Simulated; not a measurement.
The system is TlCl.

```
CELL_PARAMETERS angstrom
3.83400 0.00000 0.00000
0.00000 3.83400 0.00000
0.00000 0.00000 3.83400
ATOMIC_POSITIONS crystal
Tl 0.00000 0.00000 0.00000
Cl 0.50000 0.50000 0.50000
```

Base run:

* Program: an electronic-structure code
* Functional: LDA
* Potentials or basis: all-electron LAPW, relativistic spinors
* Cutoff: 145 eV (chosen from the basis error)
* Basis error allowed: 0.001 eV/atom
* k mesh: 5 × 5 × 5
* Occupations: gaussian, width 0.05 eV
* Spin: spin-orbit coupling, no magnetisation

Its results: pressure -3.4 GPa.

Question: The run is repeated on the same cell with these changes: functional from LDA to PBEsol; occupations from gaussian, width 0.05 eV to fermi-dirac, width 0.05 eV. What comes out?

Answer: Pressure -1.6 GPa.

Run times: of two timed runs behind this (inputs of 2 atoms), the shorter needed 37 s of wall time and the longer 38 s, on one thread of Intel Xeon Platinum 8259CL (Skylake/Cascade Lake). The hosts were shared, and the program was a development build.
